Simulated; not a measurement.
# Step by step: Ba2HN, 15 steps of 0.5 fs from 1200 K

The calculation used DFT, LDA, all-electron LAPW, scalar-relativistic.

Command: `dft run input.yaml --threads 2 --pin off --max-ram 6144MiB --backend cpu --events-out ev --progress --plain --runs-dir out` The run took 13 min on 2 threads of Arm Neoverse V1, with other jobs on the host, peak memory 0.73 GiB.

```yaml
crystal:
  lattice:
    - [2.013, 1.1622060919, 6.831]
    - [-2.013, 1.1622060919, 6.831]
    - [0.0, -2.3244121838, 6.831]
  atoms:
    - { symbol: Ba, position: [0.24004, 0.24004, 0.24004] }
    - { symbol: Ba, position: [0.75996, 0.75996, 0.75996] }
    - { symbol: H, position: [0.0, 0.0, 0.0] }
    - { symbol: "N", position: [0.5, 0.5, 0.5] }
kpoints:
  mp_grid: { grid: [6, 6, 6] }
scf:
  occupations: { method: fermi_dirac, width: 0.08 }
hamiltonian:
  xc: lda
  pseudopotentials: { kind: all_electron, lapw: { basis_error: 0.001 } }
output:
  forces: true
  stress: true
md:
  timestep: 0.5
  n_steps: 15
  ensemble: nve
  temperature: 1200
  initial_velocities: maxwell_boltzmann
  seed: 798733
```

No spin–orbit coupling, which matters for the heavy atoms here.

The geometry is COD entry 4030485, unchecked; take it as a test cell.

Each frame lists Cartesian positions (Å) and forces (eV/Å). Free energies count from the first step, -443903.0515 eV.

Step 0 (t = 0.0 fs): E = 0.0 meV, T = 1200 K, conserved energy 0.0 meV

```
Ba    0.0000    0.0000    4.9191     0.000   0.000  -0.316
Ba    0.0000    0.0000   15.5739     0.000   0.000   0.316
H     0.0000    0.0000    0.0000     0.000   0.000   0.000
N     0.0000    0.0000   10.2465     0.000   0.000   0.000
```

Step 1 (t = 0.5 fs): E = +0.5 meV, T = 1199 K, conserved energy 0.0 meV

```
Ba    0.0010    0.0011    4.9190    -0.003  -0.001  -0.304
Ba   -0.0014   -0.0005   15.5735     0.001   0.002   0.331
H    -0.0062    0.0065   -0.0149     0.007  -0.008   0.028
N     0.0043   -0.0064   10.2524    -0.005   0.007  -0.056
```

Step 2 (t = 1.0 fs): E = +2.0 meV, T = 1195 K, conserved energy 0.0 meV

```
Ba    0.0020    0.0023    4.9189    -0.005  -0.002  -0.291
Ba   -0.0027   -0.0011   15.5731     0.002   0.005   0.346
H    -0.0123    0.0129   -0.0297     0.014  -0.017   0.056
N     0.0085   -0.0127   10.2583    -0.011   0.013  -0.111
```

Step 3 (t = 1.5 fs): E = +4.3 meV, T = 1189 K, conserved energy 0.0 meV

```
Ba    0.0029    0.0034    4.9187    -0.008  -0.003  -0.278
Ba   -0.0041   -0.0016   15.5728     0.003   0.007   0.360
H    -0.0184    0.0193   -0.0444     0.021  -0.025   0.084
N     0.0128   -0.0191   10.2642    -0.016   0.021  -0.166
```

Step 4 (t = 2.0 fs): E = +7.6 meV, T = 1180 K, conserved energy 0.0 meV

```
Ba    0.0039    0.0046    4.9186    -0.011  -0.005  -0.265
Ba   -0.0055   -0.0022   15.5724     0.004   0.010   0.374
H    -0.0245    0.0257   -0.0588     0.028  -0.033   0.111
N     0.0171   -0.0254   10.2701    -0.021   0.028  -0.221
```

Step 5 (t = 2.5 fs): E = +11.6 meV, T = 1170 K, conserved energy 0.0 meV

```
Ba    0.0049    0.0057    4.9185    -0.014  -0.007  -0.251
Ba   -0.0068   -0.0027   15.5721     0.005   0.013   0.388
H    -0.0305    0.0319   -0.0731     0.035  -0.041   0.138
N     0.0213   -0.0318   10.2759    -0.026   0.036  -0.275
```

Step 6 (t = 3.0 fs): E = +16.5 meV, T = 1157 K, conserved energy 0.0 meV

```
Ba    0.0059    0.0068    4.9183    -0.017  -0.010  -0.238
Ba   -0.0082   -0.0032   15.5717     0.006   0.016   0.402
H    -0.0364    0.0381   -0.0869     0.042  -0.049   0.165
N     0.0256   -0.0381   10.2817    -0.031   0.044  -0.329
```

Step 7 (t = 3.5 fs): E = +22.1 meV, T = 1143 K, conserved energy 0.0 meV

```
Ba    0.0068    0.0080    4.9182    -0.020  -0.013  -0.224
Ba   -0.0096   -0.0038   15.5714     0.007   0.019   0.415
H    -0.0423    0.0441   -0.1004     0.049  -0.057   0.191
N     0.0298   -0.0445   10.2875    -0.036   0.052  -0.382
```

Step 8 (t = 4.0 fs): E = +28.4 meV, T = 1127 K, conserved energy 0.0 meV

```
Ba    0.0078    0.0091    4.9180    -0.023  -0.017  -0.210
Ba   -0.0109   -0.0043   15.5711     0.008   0.022   0.427
H    -0.0480    0.0500   -0.1134     0.056  -0.065   0.217
N     0.0341   -0.0508   10.2931    -0.041   0.061  -0.433
```

Step 9 (t = 4.5 fs): E = +35.4 meV, T = 1109 K, conserved energy 0.0 meV

```
Ba    0.0088    0.0103    4.9178    -0.027  -0.022  -0.196
Ba   -0.0123   -0.0048   15.5708     0.009   0.026   0.439
H    -0.0535    0.0558   -0.1259     0.063  -0.073   0.241
N     0.0383   -0.0571   10.2987    -0.045   0.070  -0.484
```

Step 10 (t = 5.0 fs): E = +42.8 meV, T = 1090 K, conserved energy 0.0 meV

```
Ba    0.0098    0.0114    4.9177    -0.030  -0.027  -0.182
Ba   -0.0137   -0.0054   15.5705     0.010   0.029   0.451
H    -0.0590    0.0614   -0.1379     0.070  -0.081   0.265
N     0.0425   -0.0634   10.3042    -0.049   0.079  -0.533
```

Step 11 (t = 5.5 fs): E = +50.7 meV, T = 1069 K, conserved energy 0.0 meV

```
Ba    0.0107    0.0125    4.9175    -0.033  -0.033  -0.168
Ba   -0.0150   -0.0059   15.5702     0.011   0.033   0.461
H    -0.0642    0.0668   -0.1492     0.076  -0.089   0.288
N     0.0468   -0.0697   10.3096    -0.054   0.089  -0.582
```

Step 12 (t = 6.0 fs): E = +59.1 meV, T = 1048 K, conserved energy 0.0 meV

```
Ba    0.0117    0.0137    4.9173    -0.037  -0.039  -0.153
Ba   -0.0164   -0.0065   15.5699     0.011   0.036   0.472
H    -0.0693    0.0719   -0.1598     0.083  -0.096   0.310
N     0.0510   -0.0760   10.3149    -0.058   0.099  -0.628
```

Step 13 (t = 6.5 fs): E = +67.6 meV, T = 1026 K, conserved energy 0.0 meV

```
Ba    0.0127    0.0148    4.9172    -0.040  -0.046  -0.138
Ba   -0.0178   -0.0070   15.5696     0.012   0.040   0.481
H    -0.0742    0.0769   -0.1696     0.089  -0.104   0.331
N     0.0552   -0.0822   10.3201    -0.061   0.110  -0.673
```

Step 14 (t = 7.0 fs): E = +76.4 meV, T = 1003 K, conserved energy 0.0 meV

```
Ba    0.0137    0.0160    4.9170    -0.043  -0.054  -0.123
Ba   -0.0191   -0.0075   15.5693     0.013   0.044   0.490
H    -0.0788    0.0816   -0.1787     0.095  -0.111   0.350
N     0.0594   -0.0885   10.3252    -0.065   0.121  -0.717
```

Step 15 (t = 7.5 fs):

```
Ba    0.0146    0.0171    4.9168
Ba   -0.0205   -0.0081   15.5690
H    -0.0832    0.0860   -0.1870
N     0.0635   -0.0947   10.3302
```

**Question.** Give the energy and forces of step 15.

**Answer.** E = +85.3 meV, T = 980 K, conserved energy +0.1 meV
```
Ba    0.0146    0.0171    4.9168    -0.047  -0.063  -0.107
Ba   -0.0205   -0.0081   15.5690     0.014   0.048   0.498
H    -0.0832    0.0860   -0.1870     0.101  -0.118   0.368
N     0.0635   -0.0947   10.3302    -0.069   0.133  -0.759
```

**Question.** What is the mean temperature over the last 8 frames?

**Answer.** 1056 K; so short a run of so small a cell isn't equilibrated.
